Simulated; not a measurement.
# FeO (Wuestite): the effect of functional

The system is FeO (Wuestite).

```
CELL_PARAMETERS angstrom
0.00000 2.11140 2.11140
2.11140 0.00000 2.11140
2.11140 2.11140 0.00000
ATOMIC_POSITIONS crystal
Fe 0.00000 0.00000 0.00000
O 0.50000 0.50000 0.50000
```

The cell isn't the ideal one: volume scaled by 0.94.

Alike in all runs:

```yaml
Program: an electronic-structure code
Task: single point
Potentials_or_basis: all-electron LAPW, scalar-relativistic
Cutoff: 365 eV (chosen from the basis error)
Basis_error_allowed: 0.001 eV/atom
k_mesh: 11 × 11 × 11
Occupations: fermi-dirac, width 0.05 eV
Spin: collinear spin, ferromagnetic start
Starting_moments: "[3.0, 0.0] μB"
```

| functional | pressure (GPa) | moment (μB) |
| --- | --- | --- |
| LDA | -4.9 | 3.96 |
| PBEsol | 3.5 | 4.00 |
| r2SCAN | ? | ? |

**Question.** What does the run with functional r2SCAN give?

**Answer.** Pressure 6.3 GPa; moment 4.00 μB.

Caveats: a cell with one magnetic atom can't hold antiferromagnetic order, which such compounds often take.

Wall-clock times with 2 atoms in the input: LDA single point, 9.8 s; PBEsol single point, 11 s; r2SCAN single point, 24 s. They ran on 2 threads of Arm Neoverse V2. Each time covers all that its run computed. The hosts were shared with other jobs. The program was a development build.
